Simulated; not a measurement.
Crystal: AlBW.

```
CELL_PARAMETERS angstrom
1.60298 -6.95870 0.00000
1.60298 6.95870 0.00000
0.00000 0.00000 3.10445
ATOMIC_POSITIONS crystal
W 0.90958 0.09042 0.25000
W 0.09042 0.90958 0.75000
Al 0.30014 0.69986 0.75000
Al 0.69986 0.30014 0.25000
B 0.46548 0.53452 0.75000
B 0.53452 0.46548 0.25000
```

The cell comes from a database or a generator and needn't be the stable form of this composition.

A run of the program on this cell left the log below. Logs are shortened: lines on timing, memory, paths and dates and some standing lists are left out, and cuts for length are marked.

```text
Warning: RAYON_NUM_THREADS=2 ignored (pool sized by the plan → 2); use --threads N
basis.fft_grid_basis auto: the FFT boxes are laid along the combinations [[1, 1, 0], [0, 1, 0], [0, 0, 1]] of the cell's own vectors, 3.206, 7.141 and 3.104 Å long. The dense box has 24×54×24 points. Along the cell's own vectors, as sized, it would have 54×54×24, 2.25 times as many. Of the 8 symmetry operations that the crystal satisfies within crystal.symmetry.tolerance (time reversal apart; of a slab, those that keep its plane) the dense box along the cell's own vectors carries 8, and the one as laid loses 4 of those. basis.fft_grid_basis: typed keeps the cell's own vectors: state it where this run's energies or levels are differenced outside the engine with another run's, or held beside a run that keeps those vectors.
Engine: dft, aarch64-unknown-linux-gnu
Pseudopotentials: kind: paw
Pseudopotential: W, paw, valence charge 14, recommended cutoff 500 eV (meta_gga), W.paw
Pseudopotential: Al, paw, valence charge 3, recommended cutoff 500 eV (meta_gga), Al.paw
Pseudopotential: B, paw, valence charge 3, recommended cutoff 500 eV (meta_gga), B.paw
Functional definition: r2SCAN
  parameter k0 = 0.174
  parameter k1 = 0.065
  parameter a1 = 4.9479
  exchange = r2scan_x(k0 = k0, k1 = k1, a1 = a1)
  correlation = r2scan_c
Crystal: 6 atoms, lattice volume = 69.258 Å³
Basis set: ecut = 500 eV, 1767 PW (Γ), FFT grids on a1+a2, a2, a3, exchange–correlation on 96×216×96 points (64 copies of the dense FFT grid, shifted against one another)
Bands: 26, of which v1, the nominal top of the filled ones, is band 20 counted from 1 (19 counted from 0)
Symmetry: 8 space group operations
Space group: Cmcm (ITA 63), of the structure as read, at distance tolerance 4.1e-5 Å
k-points: 125 of 729
Non-local potential: W, projectors of the file, l = 0: 3, l = 1: 2, l = 2: 2, l = 3: 1
Non-local potential: Al, projectors of the file, l = 0: 2, l = 1: 2, l = 2: 1
Non-local potential: B, projectors of the file, l = 0: 2, l = 1: 2, l = 2: 1
PAW form: soft (Blöchl's): semilocal exchange-correlation on the pseudo side does not see the compensation charge
[... 78 lines left out ...]
  E_vtau       = 33.755419  (kinetic-family band-sum trace: ∫τ·v_τ [+ j·A + Jᵃ·Aᵃ] dr)
  E_ewald      = -2935.743563
  E_core_change = -1.332998  (= ΣΔE_core)
  E_smearing   = -0.008984  (= −TS)
  E_closure    = -0.000000  (closes the sum)
  Σ components = -22190.487793   (vs F -22190.487793, Δ=0.00e0)
--- Forces (eV/Å), atoms counted from 1 ---
  atom   1  W      0.00000000    -0.00032557     0.00000000
  atom   2  W      0.00000000     0.00032557     0.00000000
  atom   3  Al     0.00000000     0.00195365     0.00000000
  atom   4  Al     0.00000000    -0.00195365     0.00000000
  atom   5  B      0.00000000     0.00104997     0.00000000
  atom   6  B      0.00000000    -0.00104997     0.00000000
  max |Σ_I F_I| component: 4.34e-19 eV/Å
--- Stress (GPa, compression-positive) ---
       -0.003094       0.000000       0.000000
        0.000000       0.008273       0.000000
        0.000000       0.000000       0.014947
  P = ⅓ Tr σ = 0.0067 GPa (0.067 kbar)
--- Band table (eV; the first three rows and the last of 125) ---
  k-point 0: bands = ["-59.3297", "-59.3030", "-23.1615", "-23.0136", "-22.9505", "-22.9236", "-22.8199", "-22.7917", "2.1438", "6.1420", "6.4199", "11.7679", "11.9253", "12.0360", "12.1073", "12.6353", "13.6019", "16.1690", "16.9888", "17.2211", "17.9295", "18.0583", "18.9891", "19.3903", "20.2156", "20.6048"]
  k-point 1: bands = ["-59.3273", "-59.3022", "-23.1537", "-23.0076", "-22.9702", "-22.9483", "-22.8545", "-22.7873", "2.3477", "6.3988", "6.5701", "10.7037", "11.8926", "11.9497", "12.7396", "13.0784", "13.6380", "15.6407", "16.5358", "16.9680", "17.1172", "17.6359", "19.5163", "20.0602", "20.1353", "21.0704"]
  k-point 2: bands = ["-59.3209", "-59.3004", "-23.1455", "-23.0731", "-22.9918", "-22.9433", "-22.9263", "-22.7930", "2.9321", "7.0184", "7.1196", "9.2206", "11.9923", "12.1645", "12.8242", "12.8850", "13.9090", "14.4013", "16.2641", "16.3955", "16.9673", "17.0151", "19.3893", "19.9316", "20.2164", "20.3486"]
  k-point 124: bands = ["-59.3053", "-59.3007", "-23.2426", "-23.2389", "-22.9535", "-22.9425", "-22.9112", "-22.8610", "5.0166", "6.2153", "8.1674", "9.4809", "11.0259", "12.0231", "12.1788", "12.5755", "12.5960", "12.9812", "16.2837", "16.5922", "16.8334", "17.6388", "18.9530", "19.2989", "20.1577", "20.5346"]
--- Relaxed structure (4 steps of the walk, 4 accepted, 1 SCFs on fresh bases) ---
  F+E_penalty+E_count = -22190.48779319 eV   max|allowed force component| = 1.954e-3 eV/Å   (the final SCF, on the basis selected at the relaxed cell)
  cell:  # Å, volume = 69.1948 Å³
    - [1.6018429061260082, -6.962407506115707, 0.0]
    - [1.6018429061260082, 6.962407506115707, 0.0]
    - [0.0, 0.0, 3.102159348338025]
  atoms:
    - { symbol: W, position: [0.9097420035453316, 0.09025799645466831, 0.24999999999999997] }
    - { symbol: W, position: [0.09025799645466831, 0.9097420035453316, 0.75] }
    - { symbol: Al, position: [0.3001362772242385, 0.6998637227757615, 0.75] }
    - { symbol: Al, position: [0.6998637227757615, 0.3001362772242385, 0.24999999999999997] }
    - { symbol: B, position: [0.46560483313105305, 0.534395166868947, 0.75] }
    - { symbol: B, position: [0.534395166868947, 0.46560483313105305, 0.24999999999999997] }
```

Q: What input gives this log?

A: Relaxation of cell and atoms with r2SCAN, no spin polarisation. The files as run (others can give the same):

input.yaml
```yaml
crystal:
  lattice:
    - [1.60298037, -6.95869978, 0.0]
    - [1.60298037, 6.95869978, 0.0]
    - [0.0, 0.0, 3.10444525]
  atoms:
    - { symbol: W, position: [0.90958175, 0.09041825, 0.25] }
    - { symbol: W, position: [0.09041825, 0.90958175, 0.75] }
    - { symbol: Al, position: [0.30013847, 0.69986153, 0.75] }
    - { symbol: Al, position: [0.69986153, 0.30013847, 0.25] }
    - { symbol: B, position: [0.46548471, 0.53451529, 0.75] }
    - { symbol: B, position: [0.53451529, 0.46548471, 0.25] }
hamiltonian:
  xc: r2scan
  pseudopotentials: { kind: paw }
kpoints:
  mp_grid: { grid: [9, 9, 9] }
scf:
  occupations: { method: fermi_dirac, width: 0.05 }
output:
  forces: true
  stress: true
  eigenvalues: true
relax:
  f_tol: 0.01
  max_steps: 40
  cell: { stress_tol: 0.05 }
```

Potentials or basis: built-in PAW.
The run is started by
```console
$ dft run input.yaml --threads 2 --pin off --max-ram 5632MiB --backend cpu --events-out ev --progress --plain --runs-dir out
```

Caveat: the plane-wave basis is chosen anew once the cell has moved, so the energies of steps on either side of that aren't comparable; the PAW data sets come from PBE, with cores solved anew for the run's functional, which leaves a small shift of forces and pressure.

Timing: the r2SCAN cell relaxation behind this (6 atoms in its input) needed 70 s on 2 threads of Arm Neoverse V1, with a peak memory of 0.66 GiB. The host was shared with other jobs. The program was a development build.
